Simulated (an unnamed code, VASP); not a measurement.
# One calculation of HgTe, two programs

Contents of INCAR:

```
PREC     = Accurate       # precision mode
ENCUT    = 520            # plane-wave cutoff, eV
EDIFF    = 1E-7           # SCF threshold, eV
ISMEAR   = 0              # smearing method
SIGMA    = 0.01           # smearing width, eV
LREAL    = False          # projectors in reciprocal space
LASPH    = True           # aspherical terms in the spheres
NELM     = 100            # most SCF steps
ALGO     = Fast           # electronic algorithm
ISIF     = 2              # what is computed and relaxed
LWAVE    = False          # write WAVECAR
LCHARG   = True           # write CHGCAR
GGA      = PS             # functional
LELF     = True           # ELF
LVHAR    = True         
NBANDS   = 36             # bands
```

File KPOINTS:

```
Automatic mesh
0
Gamma
  5 5 2
```

POSCAR

```
HgTe
1.0
    4.6554380000      0.0000000000      0.0000000000
   -2.3277190000      4.0317270000      0.0000000000
    0.0000000000      0.0000000000     10.4231890000
Hg Te
3 3
Direct
    0.3161420000      0.3161420000      0.0000000000
    0.0000000000      0.6838580000      0.6666666667
    0.6838580000      0.0000000000      0.3333333333
    0.4855710000      0.4855710000      0.5000000000
    0.0000000000      0.5144290000      0.1666666667
    0.5144290000      0.0000000000      0.8333333333
```

Input for the unnamed code:

```yaml
crystal:
  lattice:
    - [4.655438, 0.0, 0.0]
    - [-2.327719, 4.031727, 0.0]
    - [0.0, 0.0, 10.423189]
  atoms:
    - { symbol: Hg, position: [0.316142, 0.316142, 0.0] }
    - { symbol: Hg, position: [0.0, 0.683858, 0.6666666666666666] }
    - { symbol: Hg, position: [0.683858, 0.0, 0.3333333333333333] }
    - { symbol: Te, position: [0.485571, 0.485571, 0.5] }
    - { symbol: Te, position: [0.0, 0.514429, 0.16666666666666666] }
    - { symbol: Te, position: [0.514429, 0.0, 0.8333333333333334] }
kpoints:
  mp_grid:
    grid: [5, 5, 2]
hamiltonian:
  xc: pbesol
  pseudopotentials:
    kind: paw
scf:
  occupations:
    method: fixed
output:
  optics:
    de: 0.1
    nscf_kmesh:
      grid: [6, 6, 3]
```

Measurements of this composition are mostly on another form, of space group No. 216.

Alike in both runs: task single point; functional PBEsol; k mesh 5 × 5 × 2; no spin polarisation.

|  | VASP | unnamed code |
| --- | --- | --- |
| version | VASP 6.6.1 | unnamed code |
| potentials or method | VASP PAW PBE potentials, release 64 (Hg, Te) | plane waves, PAW |
| plane-wave cutoff (eV) | 520 | 420 |
| occupations | gaussian, width 0.01 eV | fixed |
| valence electrons in the cell | 54 | 108 |

```tsv
	VASP	unnamed code	unnamed code less VASP
gap on the k mesh at the Fermi level (eV)	0.59	0.60	+0.015
```

The two sets of potentials don't hold the same shells in valence.

Caveats: spin-orbit coupling is left out, which moves the levels of the heavy elements; an odd mesh through Γ misses points on the zone boundary, where band edges often lie. A hybrid or GW would open this gap; PBEsol tends to underestimate it.

Time and hardware:

|  | unnamed code | VASP |
| --- | --- | --- |
| wall time | 7.9 min | not given |
| run on | 1 thread | 1 core |
| processor | Arm Neoverse V1 | Intel Xeon 6975P-C (Granite Rapids) |
| launch command | not recorded | `mpirun -np 1 vasp_std > vasp.out` |

Each time is that of a single run on a shared host, so it is rough. A run may also have computed things that aren't shown. The unnamed code was a development build. These times show the scale of the cost.
